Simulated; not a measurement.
A plane-wave DFT run (scalar-relativistic PAW potentials unless the input names others): input and command.

```yaml
crystal:
  lattice:
    - [2.1769257571, -6.1967112368, 0.0]
    - [2.1769257571, 6.1967112368, 0.0]
    - [0.0, 0.0, 4.4960319906]
  atoms:
    - { symbol: Pb, position: [0.63176073, 0.36823927, 0.75] }
    - { symbol: Pb, position: [0.36823927, 0.63176073, 0.25] }
    - { symbol: S, position: [0.86128996, 0.13871004, 0.75] }
    - { symbol: S, position: [0.13871004, 0.86128996, 0.25] }
basis:
  ecutwfc: 420
kpoints:
  mp_grid: { grid: [8, 8, 6] }
hamiltonian:
  xc: pbe
scf:
  Occupations: { method: gaussian, width: 0.02 }
  max_iter: 80
output:
  forces: true
  eigenvalues: true
  stress: true
```

```bash
dft run input.yaml --threads 1 --pin off --max-ram 1331MiB --backend cpu --events-out ev --progress --plain --runs-dir out
```

Question: What will the program do with this input?

Answer: The program refuses it, because of a misspelt key (the key scf.occupations typed as Occupations). With the key spelt rightly it is accepted.

Abridged log:
```
Error: YAML parse error: error: line 18 column 3: unknown field `Occupations`, expected one of max_iter, algorithm, n_extra_bands, self_checks, convergence, lower_state_search, omitted_lower_state_checks, lower_solution_reach, mixing, occupations, eigensolver, initial_density, exx
  --> <input>:18:3
   |
16 |   xc: pbe
17 | scf:
18 |   Occupations: { method: gaussian, width: 0.02 }
   |   ^ unknown field `Occupations`, expected one of max_iter, algorithm, n_extra_bands, self_checks, convergence, lower_state_search, omitted_lower_state_checks, lower_solution_reach, mixing, occupations, eigensolver, initial_density, exx
19 |   max_iter: 80
20 | output:
   |
```